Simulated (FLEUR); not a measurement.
# MnCo in FLEUR: the effect of volume factor

MnCo:

```
CELL_PARAMETERS angstrom
2.94571 0.00000 0.00000
0.00000 2.94571 0.00000
0.00000 0.00000 2.94571
ATOMIC_POSITIONS crystal
Co 0.50000 0.50000 0.50000
Mn 0.00000 0.00000 0.00000
```

The cell comes from a database or a generator and needn't be the stable form of this composition.

Alike in all runs:

```yaml
Program: FLEUR MaX-R8.1 (later development tree)
Task: single point
Functional: PBEsol
Potentials_or_basis: all-electron
Basis: FLAPW
Kmax: 4.92 1/bohr
k_mesh: 9 × 9 × 9
Occupations: fermi-dirac, width 0.05 eV
Spin: collinear spin, ferromagnetic start
Starting_moments: "[2.0, 4.001] μB"
```

```csv
volume factor,moment (μB)
1.1,4.09
1.05,4.06
1,4.02
0.95,3.97
0.9,3.91
0.85,3.82
0.8,?
```

**Question.** What does the run with volume factor 0.8 give?

**Answer.** Moment 3.64 μB.

Worked out: A parabola through the other rows of the moment, of slope 2.01 μB per unit of volume factor there, extrapolates to 3.73 μB, against the run's 3.64.

Time and hardware: 7 timed runs behind this (PBEsol single point; inputs of 2 atoms) took 61 s to 1.8 min of wall time each (median 82 s), on one thread of Arm Neoverse V2. Launch command: `inpgen -f crystal.txt -profile fastHighL; fleur_MPI`. The hosts were shared with other jobs.
